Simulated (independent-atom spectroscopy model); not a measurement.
## Hg₃Bi₂S₂Cl₈: photoelectron survey

Material: Hg₃Bi₂S₂Cl₈, density 5.735 g/cm³ (from a cell in the Crystallography Open Database). Simulated without chemical shifts from Dirac-Slater cross sections, dipole angular factors and TPP-2M paths; analyser transmission is flat. The TPP-2M gap parameter is set to 0, which shortens the paths if the solid is an insulator. Listed are full shells bound by more than 14 eV, with kinetic energy above 150 eV and area above 1 % of the strongest (a doublet is listed only if both partners pass the cuts on binding and kinetic energy, and then whole if its stronger partner passes 1 %); Auger lines and the 2s levels of N, O and F are left out, and shallow levels are bands in real solids.

Conditions: photon energy 1486.7 eV, 45° between source and analyser.

| binding energy (eV) | assignment | relative intensity |
| --- | --- | --- |
| 18.0 | Cl 3s | 4.2 |
| 23.8 | Bi 5d5/2 | 11.2 |
| 26.9 | Bi 5d3/2 | 8.0 |
| 64.5 | Hg 5p3/2 | 10.6 |
| 83.1 | Hg 5p1/2 | 4.3 |
| 92.6 | Bi 5p3/2 | 8.4 |
| 99.9 | Hg 4f7/2 | 100.0 |
| 104.0 | Hg 4f5/2 | 78.5 |
| 119.0 | Bi 5p1/2 | 3.2 |
| 127.0 | Hg 5s | 4.1 |
| 157.0 | Bi 4f7/2 | 84.7 |
| 159.3 | Bi 5s | 3.1 |
| 162.3 | Bi 4f5/2 | 66.4 |
| 162.5 | S 2p3/2 | 6.6 |
| 163.6 | S 2p1/2 | 3.4 |
| 200.0 | Cl 2p3/2 | 35.0 |
| 202.0 | Cl 2p1/2 | 17.9 |
| 230.9 | S 2s | 7.3 |
| 270.0 | Cl 2s | 33.8 |
| 358.8 | Hg 4d5/2 | 97.0 |
| 378.2 | Hg 4d3/2 | 66.6 |
| 440.1 | Bi 4d5/2 | 67.9 |
| 464.0 | Bi 4d3/2 | 46.3 |
| 576.6 | Hg 4p3/2 | 40.5 |
| 678.8 | Bi 4p3/2 | 26.9 |
| 680.2 | Hg 4p1/2 | 13.0 |
| 802.2 | Hg 4s | 9.9 |
| 805.2 | Bi 4p1/2 | 7.6 |
| 939.0 | Bi 4s | 5.8 |

Q: How do the shares of the listed intensity compare with the atomic fractions?

A: Hg: 48.7 % of the intensity, 20.0 % of the atoms; Bi: 38.9 % of the intensity, 13.3 % of the atoms; Cl: 10.4 % of the intensity, 53.3 % of the atoms; S: 2.0 % of the intensity, 13.3 % of the atoms. Subshell cross sections and mean free paths differ from peak to peak.
